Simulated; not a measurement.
# Calculated gradients around a point defect for BAs with Sn replacing As

Defect: Sn replacing As, cell charge -1, 54 atoms; a supercell of BAs (zinc blende type, F-43m) built from a structure deposited in the COD, with the ions relaxed around the defect (PBE).

Space group F-43m (No. 216); a = 14.3310 Å.

```
site  Wyckoff  site symmetry       x       y       z
  B1      16e            .3m  0.4119  0.0881  0.4119
  B3      24g           2.mm  0.7500  0.0825  0.7500
  B5      48h            ..m  0.7496  0.9167  0.5833
 B14       4d           -43m  0.7500  0.7500  0.7500
 B18      16e            .3m  0.0834  0.5834  0.9166
  Sn       4a           -43m  0.5000  0.0000  0.5000
As29      48h            ..m  0.6672  0.0012  0.6672
As32      16e            .3m  0.8334  0.8334  0.6666
As36      16e            .3m  0.1668  0.6668  0.8332
As42      24f           2.mm  0.0000  0.6668  0.0000
```

One atom of each set is listed; the run and its k-mesh use a cell of 54 atoms with edges of 10.13, 10.13, 10.13 Å.

Method: Kohn–Sham DFT, PBE, plane waves and PAW, scalar-relativistic, 420 eV cutoff, Γ-centred 2×2×2 k-points, Fermi–Dirac smearing 0.01 eV, cell charge -1.

V_zz is the principal component of the electric field gradient with the largest magnitude, η = (V_xx − V_yy)/V_zz and C_Q = eQV_zz/h.

Moments used: Q(11B) = 40.59 mb; Q(75As) = 311.0 mb. A dash for C_Q marks nuclei without such a moment.

Question: What gradients do the nuclei at and around the defect feel?

Answer: The run is not spin-polarised.

| site | atoms alike | distance (Å) | to the next image (Å) | V_zz (10²¹ V/m²) | η | C_Q (MHz) |
| --- | --- | --- | --- | --- | --- | --- |
| Sn | 1 | 0.00 | 10.13 | 0.00 | – | – |
| B1 | 4 | 2.19 | 8.44 | -1.04 | 0.00 | -1.02 |
| As29 | 12 | 3.39 | 6.75 | -3.28 | 0.62 | -24.7 |
| B5 | 12 | 3.95 | 7.07 | 0.053 | 0.86 | 0.052 |
| As42 | 6 | 4.77 | 7.55 | 0.34 | 0.96 | 2.58 |
| B3 | 6 | 5.20 | 5.20 | -0.26 | 0.86 | -0.257 |
| As32 | 4 | 5.85 | 5.85 | 0.30 | 0.00 | 2.25 |
| As36 | 4 | 5.85 | 5.85 | 0.44 | 0.00 | 3.34 |
| B18 | 4 | 6.21 | 6.21 | -0.026 | 0.00 | -0.025 |
| B14 | 1 | 6.21 | 6.21 | 0.00 | – | 0 |

In the pure host every site is cubic and has no gradient, so all of these come from the defect and its images; values under about 0.05 can also be noise of the relaxation.

The impurity has 4 B at 2.19 Å. Its isomer shift, from the density at the nucleus and a line fitted to measured compounds (rms miss 0.12 mm/s), is 1.36 mm/s against SnO₂, with ΔE_Q = 0.00 mm/s.

The defect repeats with the cell of 54 atoms, so it feels its images. B3, As32, As36, B18 and B14 lie about as near to a second image as to the first, so V_zz and η there (zeros too) aren't those beside a lone defect. The relaxation keeps the site symmetry -43m of the start, so the impurity can't leave its site; a start off the site could end lower. A uniform background compensates the cell's charge. Without spin–orbit coupling (the program notes it for Sn) the gradients can shift by some per cent, and by up to a factor of two as the program warns. With a gap of 1.0 eV on this mesh, small gradients can still move by 0.1 × 10²¹ V/m² or more as the k-mesh gets denser. Where η is near 1 the sign of V_zz means little.

The run behind this (54 atoms in its input) took 50 s of wall time on 4 threads of Intel Xeon Platinum 8488C (Sapphire Rapids), with a peak memory of 3.6 GiB. Launch command: `dft run input.yaml --threads 4 --pin off --max-ram 8192MiB --backend cpu --events-out ev --progress --plain --runs-dir out`. The machine was shared, so the time is rough. The program was a development build.
